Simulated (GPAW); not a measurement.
A run of GPAW 26.7.0 is set up as follows.

The input run.py:

```python
import numpy as np
from ase.dft.bandgap import bandgap
from ase.io import read, write
from gpaw import GPAW, PW
from gpaw.response.df import DielectricFunction

atoms = read('POSCAR')

calc = GPAW(mode=PW(450),
            xc='PBE',
            kpts={'size': (7, 7, 7), 'gamma': True},
            occupations={'name': 'fermi-dirac', 'width': 0.001},
            nbands=11,
            convergence={'density': 1e-06},
            maxiter=150,
            txt='gpaw.txt')
atoms.calc = calc
energy = atoms.get_potential_energy()
calc.write('gs.gpw')
write('result.traj', atoms)
print(f'Energy: {energy:.6f} eV')
print('Fermi level:', round(calc.get_fermi_level(), 4), 'eV')
print(f'Gap: {bandgap(calc)[0]:.4f} eV, direct: {bandgap(calc, direct=True)[0]:.4f} eV')

for size in [(21, 21, 21)]:
    name = 'x'.join(str(n) for n in size)
    dense = calc.fixed_density(kpts={'size': size, 'gamma': True},
                               nbands=30, convergence={'bands': 24, 'eigenstates': 1e-7},
                               update_fermi_level=True, txt=f'dense-{name}.txt')
    dense.write(f'{name}.gpw', mode='all')
    df = DielectricFunction(f'{name}.gpw', frequencies=np.array([0.0]), hilbert=False, eta=0.001,
                            ecut=80, nbands=24, intraband=False, txt=f'df-{name}.txt')
    for xc in ['RPA']:
        for direction in ['x', 'y', 'z', [0, 1, 1], [1, 0, 1], [1, 1, 0]]:
            e0, e = df.get_macroscopic_dielectric_constant(xc=xc, direction=direction)
            print(f'{name} {xc} {direction}: {e0:.4f} without, {e:.4f} with local fields')
```

The input POSCAR:

```
AlP
1.0
    0.0000000000      2.7255000000      2.7255000000
    2.7255000000      0.0000000000      2.7255000000
    2.7255000000      2.7255000000      0.0000000000
P Al
1 1
Direct
    0.7500000000      0.7500000000      0.7500000000
    0.0000000000      0.0000000000      0.0000000000
```

Potentials or basis: GPAW PAW data sets (gpaw-data 1.2.1), pw.

Command:

```bash
$ OMP_NUM_THREADS=1 python run.py
```

Question: Estimate the electronic dielectric tensor (diagonal).

Answer: 7.46.

Question: What does it give for the band gap on the k mesh?

Answer: 1.70 eV, indirect (least direct gap 3.34 eV).

Electronic dielectric tensor:
```
7.46 0.00 0.00
0.00 7.46 0.00
0.00 0.00 7.46
```

Caveat: the long-wavelength limit can be off by a per cent or two; an odd mesh through Γ misses points on the zone boundary, where band edges often lie.

**The experiment to reproduce.**

A printed reference work, textbook reports, for a bulk crystal of AlP: high-frequency dielectric constant 7.56.

The gap isn't set beside the measured one, since this odd mesh misses points on the zone boundary. Measured high-frequency dielectric constant of AlP: 7.56 (a printed reference work, textbook). This calculation gives 7.46 (-1.4 %).

Run time: the GPAW run behind this (2 atoms in its input) took 1.8 min of wall time on one thread of Arm Neoverse V1. The host was shared with other jobs.
